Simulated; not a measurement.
# Swapping elements in the structure of Si

Computed with DFT LDA, scalar-relativistic, plane waves, PAW. Run with 420 eV cutoff, 12×12×6 k-mesh, Gaussian smearing of 0.02 eV, no spin polarisation.

The relaxed crystal:

Space group P6_3/mmc (No. 194). a = 3.802 Å, b = 3.802 Å, c = 6.289 Å, α = 90.00°, β = 90.00°, γ = 120.00°
| atom | site | symmetry | x | y | z |
| --- | --- | --- | --- | --- | --- |
| Si | 4f | 3m. | 0.3333 | 0.6667 | 0.0630 |

Each substitution replaces an element on all its sites; cell and atoms are then relaxed within the symmetry of the start. The crystals needn't be the stable forms of their compositions. Mesh and smearing follow each crystal's size and gap, and all runs are without spin polarisation. Gaps are Kohn–Sham gaps over the whole zone.

Rank these by volume per atom, smallest first. Some differ by less than 0.5 %, which is a tie at this accuracy.
A. Al (Si→Al)
B. P (Si→P)
C. Ti (Si→Ti)
D. Si (the start)
E. Ru (Si→Ru)

E (18.57 Å³), D (19.68 Å³), C (21.43 Å³), A (23.48 Å³), B (23.53 Å³).

Time and hardware: 6 of the runs behind this (inputs of 4 atoms) needed 17 s to 1.8 min of wall time each (median 64 s), on one thread of Arm Neoverse N1 or Intel Xeon at 2.5 GHz (Skylake/Cascade Lake). The hosts were shared, and the program was a development build.
